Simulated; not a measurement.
Runs of the program on ZrO2. Symmetry: Pca2_1, No. 29, orthorhombic system. The conventional cell has a = 5.260 Å, b = 5.068 Å, c = 5.077 Å, α = 90.00°, β = 90.00°, γ = 90.00°. Around Zr (site symmetry 1) lie 7 O at 2.05 to 2.26 Å. O (site symmetry 1) is surrounded by 4 Zr at 2.11 to 2.26 Å. Around O (site symmetry 1) lie 3 Zr at 2.05 to 2.15 Å. Measurements of this composition are mostly on another form, of space group No. 14.

| level | gap on the mesh (eV) | pressure (GPa) | relaxed volume (Å³/atom) |
| --- | --- | --- | --- |
| PBE+D3(BJ) | 3.90 | 0.0 | 11.38 |
| PBE+D4 | 3.90 | 0.0 | (b) |
| PBE+D3(BJ)-ATM | 3.89 | 0.0 | 11.41 |
| PBE | 3.86 | 0.0 | (a) |

Alike in all rows: task relaxation of cell and atoms; potentials or basis built-in PAW; no spin polarisation; cell relaxed; k mesh 5 × 5 × 5; cutoff (eV) 420; smearing fermi-dirac 0.05 eV.

Task: Estimate the missing entries.

Result: (a) 11.60; (b) 11.40.

Caveats: odd divisions of the mesh miss points on the zone boundary, where band edges often lie, so the gap on the mesh can be too wide; the plane-wave basis is chosen anew once the cell has moved, so the energies of steps on either side of that aren't comparable.

A k mesh can miss the band edges, and the runs leave out spin-orbit coupling on Zr.

Time and hardware: 4 timed runs behind this (inputs of 12 atoms) took 52 to 59 s of wall time each, on 4 threads of Arm Neoverse V2. For example: PBE+D3(BJ) cell relaxation, 52 s; PBE cell relaxation, 54 s; PBE+D4 cell relaxation, 59 s. The times give a sense of scale, and aren't a controlled comparison. The hosts were shared with other jobs. The program was a development build.
